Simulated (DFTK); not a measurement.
RbBr under changes of volume

One of the cells (40.248 Å³/atom); the others are scaled copies at fixed shape and fractional positions:

```
Rb Br
1.0
     0.00000    3.42700    3.42700
     3.42700    0.00000    3.42700
     3.42700    3.42700    0.00000
Rb Br
1 1
Direct
  0.00000 0.00000 0.00000
  0.50000 0.50000 0.50000
```

```yaml
Program: DFTK 0.8.2
Functional: PBE
Potentials_or_basis: dojo.nc.sr.pbe.v0_4_1.standard.upf (PBE)
Cutoff: 789 eV
k_mesh: 7 × 7 × 7
Occupations: fermi-dirac, width 0.05 eV
Spin: no spin polarisation
```

```csv
volume (Å³/atom),energy over the lowest point (meV/atom),pressure (GPa),gap on the mesh (eV)
37.833,?,?,?
38.638,21.93,1.7,4.47
39.443,14.18,1.3,4.42
40.248,8.30,1.0,4.36
41.053,4.09,0.7,4.31
41.858,1.38,0.4,4.27
42.663,0.00,0.1,4.22
```

Problem. What does the run at 37.833 Å³/atom give?

Solution. Energy over the lowest point 31.77 meV/atom; pressure 2.2 GPa; gap on the mesh 4.53 eV.

Worked out: A Birch-Murnaghan fit of order 3 (a polynomial in V^(-2/3)) to the other rows has its minimum at 43.19 Å³/atom, just outside them, with B0 = V·E''(V) = 11.8 GPa and B' = 5.0. It gives 31.78 meV/atom at 37.833 Å³/atom, against the run's 31.77, and -dE/dV = 2.2 GPa, against 2.2. A straight line through the other rows of the gap, of slope -2.52 eV per unit of ln V (its deformation potential), extrapolates to 4.52 eV, against the run's 4.53.

Energies are extrapolated to zero smearing.

Caveats: the minimum lies near or beyond the end of the volumes run; an odd mesh through Γ misses points on the zone boundary, where band edges often lie (some runs). Spin-orbit coupling on Br, Rb is left out.

Timing: 7 timed runs behind this (PBE single point; inputs of 2 atoms) took 55 to 74 s of wall time each (median 71 s), on one thread of Intel Xeon Platinum 8175M (Skylake/Cascade Lake). Launch command: `julia --threads=1 run.jl`. The hosts were shared with other jobs.
